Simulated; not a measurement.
## BaO, space group P6_3/mmc: a dry run that shows the plan, step by step

With the program's Python interface.

The cells in order, each with its output:

In [1]:
```python
import warnings

import dft as az

warnings.simplefilter('ignore', az.DeckWarning)
```

In [2]:
```python
structure = (
    az.Lattice.of((3.818633, 0.0, 0.0), (-1.909317, 3.307034, 0.0), (0.0, 0.0, 6.654199))
    .atom('Ba', (1 / 3, 2 / 3, 0.25))
    .atom('Ba', (2 / 3, 1 / 3, 0.75))
    .atom('O', (0.0, 0.0, 0.5))
    .atom('O', (0.0, 0.0, 0.0))
)
```

In [3]:
```python
job = (
    structure.calculation()
    .functional('pbe')
    .basis(39 * az.Ry)
    .kpoints(5, 5, 3)
    .occupations('fixed')
    .mixing('msr1', ndim=12, beta=0.6)
    .scf(max_iterations=150, extra_bands=6, self_checks='high')
)
session = job.session()
print('features:', ', '.join(session.active_features))
print('SCF threshold (eV):', session.dr2_threshold)
planned = session.plan(dry_run=True)
told = planned.describe()
for name in ('ecut_ev', 'ecutrho_ev', 'n_bands', 'nominal_top_band', 'n_pw_range', 'fft_dense', 'fft_smooth', 'n_sym_ops', 'cell_volume_ang3'):
    print(f'{name:18s} {told[name]}')
print('irreducible k-points and weights')
for k, weight in zip(told.kpoints_frac, told.kweights):
    print(f'  {k[0]:8.4f} {k[1]:8.4f} {k[2]:8.4f}  {weight:.5f}')
```
```text
features: AnyPaw, Paw, PbeFamilyXc, StepOccupations
SCF threshold (eV): 1e-07
ecut_ev            530.622031796766
ecutrho_ev         2122.488127187064
n_bands            22
nominal_top_band   16
n_pw_range         [2314, 2347]
fft_dense          [30, 30, 50]
fft_smooth         [30, 30, 50]
n_sym_ops          24
cell_volume_ang3   84.03154838221664
irreducible k-points and weights
    0.0000   0.0000   0.0000  0.01333
    0.0000   0.0000   0.3333  0.02667
    0.0000   0.2000   0.0000  0.08000
    0.0000   0.2000   0.3333  0.16000
    0.0000   0.4000   0.0000  0.08000
    0.0000   0.4000   0.3333  0.16000
    0.2000   0.2000   0.0000  0.08000
    0.2000   0.2000   0.3333  0.16000
    0.2000   0.4000   0.0000  0.08000
    0.2000   0.4000   0.3333  0.16000
```

The structure comes from a database and needn't be a stable phase.

The run behind this (4 atoms in its input) took 0.5 s (wall time) on one thread of Arm Neoverse V2. The host was shared with other jobs. The program was a development build.
